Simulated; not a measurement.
Crystal: MnPt.

```
Pt Mn
1.0
     2.83000    0.00000    0.00000
     0.00000    2.83000    0.00000
     0.00000    0.00000    3.66000
Pt Mn
1 1
Cartesian
  1.4150 1.4150 1.8300
  0.0000 0.0000 0.0000
```

Base run:

- Program: an electronic-structure code
- Functional: PBE
- Potentials or basis: built-in PAW
- Cutoff: 420 eV (not typed: the program's choice for these potentials)
- k mesh: 8 × 8 × 6
- Occupations: fermi-dirac, width 0.05 eV
- Spin: collinear spin, ferromagnetic start
- Starting moments: [0.0, 6.0] μB
- Fixed moment: 6 μB

Its results: pressure 27.3 GPa; site moments Pt +1.03; Mn +4.39 μB.

Problem. The run is repeated on the same cell with these changes: fixed moment from 6 μB to 5 μB; moments at the start from [0.0, 6.0] to [0.0, 5.0]. What comes out?

Solution. Pressure 13.2 GPa; site moments Pt +0.59; Mn +4.13 μB.

Caveats: the total moment is fixed, so each spin has its own Fermi level; the thresholds are loose for stress.

Of two timed runs behind this (PBE single point; inputs of 2 atoms), the shorter needed 3.5 s of wall time and the longer 5.2 s, on 2 threads of Arm Neoverse V1. The hosts were shared, and the program was a development build.
